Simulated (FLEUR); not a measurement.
# ZrSe2 (P-3m1) in FLEUR: further runs, part 2 of 2

FLEUR MaX-R8.1 (later development tree). The steps go on from the part before.

### 9 Band structure, PBEsol, spin-orbit coupling, no magnetisation

Changes to inp.xml since step 7:

```diff
@@ -6,3 +6,3 @@
    <calculationSetup>
-      <cutoffs Kmax="4.69" Gmax="14.5" GmaxXC="14.5" numbands="0"/>
+      <cutoffs Kmax="4.54" Gmax="14.1" GmaxXC="14.1" numbands="150"/>
       <scfLoop itmax="60" minDistance="0.00001" maxIterBroyd="15" imix="Anderson" alpha="0.05" precondParam="0.0" spinf="2.0" sdNocoIR="T"/>
@@ -11,3 +11,3 @@
       <magnetism jspins="1"/>
-      <soc l_soc="F" theta="0.0" phi="0.0" spav="F"/>
+      <soc l_soc="T" theta="0.0" phi="0.0" spav="F"/>
       <expertModes spex="0" secvar="F"/>
@@ -24,3 +24,3 @@
       <xi:include xmlns:xi="http://www.w3.org/2001/XInclude" href="sym.xml"> </xi:include>
-      <bulkLattice scale="1.0196128224">
+      <bulkLattice scale="1.0">
          <bravaisMatrix>
@@ -34,3 +34,3 @@
       <species name="Zirconium (Zr)" element="Zr" atomicNumber="40">
-         <mtSphere radius="2.46" gridPoints="839" logIncrement="0.015"/>
+         <mtSphere radius="2.54" gridPoints="839" logIncrement="0.015"/>
          <atomicCutoffs lmax="10" lnonsphr="8"/>
@@ -50,3 +50,3 @@
       <species name="Selenium (Se)" element="Se" atomicNumber="34">
-         <mtSphere radius="2.09" gridPoints="715" logIncrement="0.017"/>
+         <mtSphere radius="2.16" gridPoints="715" logIncrement="0.017"/>
          <atomicCutoffs lmax="9" lnonsphr="7"/>
```

crystal.txt reads:

```
ZrSe2
&input cartesian=F /
3.7980000000  0.0000000000  0.0000000000
-1.8990000000  3.2891644836  0.0000000000
0.0000000000  0.0000000000  6.1920000000
1.8897261246
1.0 1.0 1.0

3
40 0.0000000000  0.0000000000  0.0000000000
34 0.6666666667  0.3333333333  0.7500000000
34 0.3333333333  0.6666666667  0.2500000000

&soc 0.0 0.0 /
&kpt div1=6 div2=6 div3=4 gamma=T /
```

Changes to inp.xml (bands) since step 2:

```diff
@@ -6,3 +6,3 @@
    <calculationSetup>
-      <cutoffs Kmax="4.54" Gmax="14.1" GmaxXC="14.1" numbands="0"/>
+      <cutoffs Kmax="4.54" Gmax="14.1" GmaxXC="14.1" numbands="150"/>
       <scfLoop itmax="60" minDistance="0.00001" maxIterBroyd="15" imix="Anderson" alpha="0.05" precondParam="0.0" spinf="2.0" sdNocoIR="T"/>
@@ -11,3 +11,3 @@
       <magnetism jspins="1"/>
-      <soc l_soc="F" theta="0.0" phi="0.0" spav="F"/>
+      <soc l_soc="T" theta="0.0" phi="0.0" spav="F"/>
       <expertModes spex="0" secvar="F"/>
```

Potentials or basis: all-electron, FLAPW.

Started as:

```
$ inpgen -f crystal.txt -profile fastHighL
$ # inp.xml edited to the form shown
$ fleur_MPI
$ fleur_MPI   # second run, on inp.xml (bands)
```

Run time: 9.4 min. Hardware: 1 thread of Intel Xeon Platinum 8259CL at 2.50GHz (Skylake/Cascade Lake), shared host; peak memory 0.23 GiB.

It converged, with:

| Property | Result |
| --- | --- |
| Free energy | -230059.0900 eV |
| Band gap on the k mesh | 0.18 eV, indirect (least direct gap 0.86 eV) |
| Band gap along the path | 0.18 eV, indirect (least direct gap 0.86 eV) |
| Valence electrons inside the program's atomic spheres | Zr 9.71; Se 13.82 (radii Zr 2.54, Se 2.16 bohr) |

Levels at the corners of the path, in eV from the valence-band top:
| point | band 40 | band 41 | band 42 | band 43 | band 44 | band 45 | band 46 | band 47 | band 48 | band 49 |
| --- | --- | --- | --- | --- | --- | --- | --- | --- | --- | --- |
| Γ | -0.49 | -0.03 | -0.03 | 0.00 | 0.00 | 0.86 | 0.86 | 0.88 | 0.88 | 1.40 |
| M | -2.63 | -2.31 | -2.31 | -1.49 | -1.49 | 0.38 | 0.38 | 2.34 | 2.34 | 2.69 |
| K | -2.48 | -2.45 | -2.45 | -1.89 | -1.89 | 1.51 | 1.51 | 2.39 | 2.39 | 2.49 |
| Γ | -0.49 | -0.03 | -0.03 | 0.00 | 0.00 | 0.86 | 0.86 | 0.88 | 0.88 | 1.40 |
| A | -2.25 | -0.50 | -0.50 | -0.20 | -0.20 | 0.84 | 0.84 | 0.85 | 0.85 | 1.78 |
| L | -2.65 | -1.31 | -1.31 | -1.01 | -1.01 | 0.18 | 0.18 | 2.34 | 2.34 | 2.67 |
| H | -2.53 | -2.16 | -2.16 | -2.12 | -2.12 | 1.57 | 1.57 | 1.99 | 1.99 | 2.07 |
| A | -2.25 | -0.50 | -0.50 | -0.20 | -0.20 | 0.84 | 0.84 | 0.85 | 0.85 | 1.78 |
| L | -2.65 | -1.31 | -1.31 | -1.01 | -1.01 | 0.18 | 0.18 | 2.34 | 2.34 | 2.67 |
| M | -2.63 | -2.31 | -2.31 | -1.49 | -1.49 | 0.38 | 0.38 | 2.34 | 2.34 | 2.69 |
| K | -2.48 | -2.45 | -2.45 | -1.89 | -1.89 | 1.51 | 1.51 | 2.39 | 2.39 | 2.49 |
| H | -2.53 | -2.16 | -2.16 | -2.12 | -2.12 | 1.57 | 1.57 | 1.99 | 1.99 | 2.07 |

Core levels (eV from the Fermi level):
```tsv
atom	levels
1 Zr	1s1/2 -17800.7, 2s1/2 -2462.1, 2p1/2 -2253.8, 2p3/2 -2168.0, 3s1/2 -399.2, 3p1/2 -321.7, 3p3/2 -308.0, 3d3/2 -171.3, 3d5/2 -168.8
2 Se	1s1/2 -12485.1, 2s1/2 -1599.2, 2p1/2 -1434.4, 2p3/2 -1392.7, 3s1/2 -207.0, 3p1/2 -150.7, 3p3/2 -144.8
3 Se	1s1/2 -12485.1, 2s1/2 -1599.2, 2p1/2 -1434.4, 2p3/2 -1392.7, 3s1/2 -207.0, 3p1/2 -150.7, 3p3/2 -144.8
```

Caveat: spin-orbit coupling is added in second variation on a limited number of bands.

### 10 The runs side by side

| task | spin | k mesh | gmax | muffin-tin radii | max iterations | mixing factor | mixer | kmax | gap on the mesh (eV) |
| --- | --- | --- | --- | --- | --- | --- | --- | --- | --- |
| band structure | off | 8 × 8 × 5 | 14.1 1/bohr | Zr 2.54, Se 2.16 bohr | 60 | 0.05 | Anderson | 4.54 1/bohr | 0.36 |
| equation of state | off | 8 × 8 × 5 | 14.5 1/bohr | Zr 2.46, Se 2.09 bohr | - | - | - | 4.69 1/bohr | - |
| band structure | SOC, no magnetisation | 6 × 6 × 4 | 14.1 1/bohr | Zr 2.54, Se 2.16 bohr | 60 | 0.05 | Anderson | 4.54 1/bohr | 0.18 |

Alike in all rows: level PBEsol; potentials or basis all-electron, FLAPW; cell as given; smearing fermi-dirac 0.05 eV.

Caveats: spin-orbit coupling is added in second variation on a limited number of bands (some runs).

Compare energies only between runs with the same functional and basis.

### 11 Comparison with measurements

Step 2. A measured gap of ZrSe2 is 1.2 eV (indirect; quoted in “Stress-Tuned Optical Transitions in Layered 1T-MX2 (M= Hf, Zr, Sn; X= S, Se) Crystals”, 2022, arxiv:2210.12074); the calculated 0.32 eV misses it by -0.88 eV. Spin-orbit coupling on Se, Zr is left out. The value is that of PBEsol, without temperature or zero-point motion. Semilocal functionals fall short of measured gaps as a rule.

Step 9. A measured gap of ZrSe2 is 1.2 eV (indirect; quoted in “Stress-Tuned Optical Transitions in Layered 1T-MX2 (M= Hf, Zr, Sn; X= S, Se) Crystals”, 2022, arxiv:2210.12074); the calculated 0.18 eV misses it by -1.02 eV. So large a miss can be the level of theory's own, or it may mean another phase, state or a wrong row. The value is that of PBEsol, without temperature or zero-point motion. Semilocal functionals fall short of measured gaps as a rule.
